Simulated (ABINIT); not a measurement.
Runs of ABINIT 10.8.3 (patched build) on NbRu. It takes space group C2/m (No. 12, monoclinic). Conventional cell: a = 4.658 Å, b = 3.274 Å, c = 4.237 Å, α = 90.00°, β = 90.20°, γ = 90.00°. Ru (site symmetry 2/m) is surrounded by 4 Nb at 2.68 Å and 4 Ru at 2.85 Å. Nb (site symmetry 2/m) is surrounded by 4 Ru at 2.68 Å and 4 Nb at 2.85 Å. The cell comes from a database or a generator and needn't be the stable form of this composition.

```tsv
level	gap on the mesh (eV)	pressure (GPa)
PBEsol	none	(a)
PW91	none	-2.6
SCAN	none	-8.4
WC	none	-8.8
AM05	none	(b)
```

Alike in all rows: task single point; potentials or basis JTH PAW PBE v2.0; no spin polarisation; cell as given; k mesh 10 × 10 × 6; cutoff (eV) 517; smearing fermi-dirac 0.05 eV.

Q: Estimate the missing entries.

A: (a) -10.1; (b) -11.2.

Caveats: the PAW data sets were made with another functional, which shifts forces and pressure a little.

A k mesh can miss the band edges, and the runs leave out spin-orbit coupling on Nb, Ru.

A gap of «none» marks a metal or a gap under the smearing width.

Runs at the PBE level aren't shown here.

Wall-clock times with 2 atoms in the input: WC single point, 80 s; AM05 single point, 83 s; PBEsol single point, 84 s; PW91 single point, 84 s; SCAN single point, 4.9 min. They ran on one thread of Arm Neoverse V2. Launch command: `abinit run.abi > log 2>&1`. This isn't a like-for-like benchmark. The hosts were shared with other jobs, which can slow a run.
